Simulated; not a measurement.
**Na$_{3}$SO$_{4}$F: reading a single point**

```yaml
crystal:
  lattice:
    - [4.88182, 0.00000, 0.00000]
    - [-0.15335, 4.87941, 0.00000]
    - [-0.15335, -0.15824, 4.87685]
  atoms:
    - { symbol: Na, position: [0.50000, 0.50000, 0.00000] }
    - { symbol: Na, position: [0.00000, 0.50000, 0.50000] }
    - { symbol: Na, position: [0.50000, 0.00000, 0.50000] }
    - { symbol: S, position: [0.49600, 0.49600, 0.49600] }
    - { symbol: O, position: [0.31500, 0.31500, 0.31500] }
    - { symbol: O, position: [0.67100, 0.67100, 0.32500] }
    - { symbol: O, position: [0.32500, 0.67100, 0.67100] }
    - { symbol: O, position: [0.67100, 0.32500, 0.67100] }
    - { symbol: F, position: [0.00000, 0.00000, 0.00000] }
```

The numbers come from plane-wave PAW DFT: PBE, no spin polarisation, 420 eV, 5×5×5 Γ-centred k points, fermi-dirac occupations (width 0.1 eV). Nothing was relaxed.

**Question.** What is the character of the valence top and the conduction bottom?

**Answer.** Within 0.7 eV of the edges, the states project mainly on F p (96 %) below the gap and on Na s (66 %) and O s (20 %) above it.

**Question.** Which atom feels the largest force, and which way?

**Answer.** The largest is on O6 (and as large on other atoms): 1.00 eV/Å, components (0.37, 0.38, 0.85). It makes 87° with the line to a nearest neighbour, S4 at 1.48 Å.

**Question.** Is there a gap, and of what kind?

**Answer.** The gap is 3.63 eV, direct at the points sampled.

**Question.** What does the stress say?

**Answer.** The pressure is 28.1 GPa (compression positive), so with the atoms held at these fractions the cell would first expand; the forces are large, so a full relaxation may end otherwise. The principal stresses 26.0, 26.0, 32.3 GPa differ, so its shape would change too.

**Question.** Is it stable against the elements?

**Answer.** -1.19 eV an atom against the elements' usual phases (free molecules for gases, crystals otherwise, with no correction for O₂ or N₂), so it is bound against them; other compounds may still compete. Relaxing would lower it.

Origin: a database entry at a rescaled volume. Caveats: atoms or cell far from equilibrium.

Time and hardware: the run behind this (9 atoms in its input) took 97 s of wall time on one thread (processor not recorded). The program was a development build.
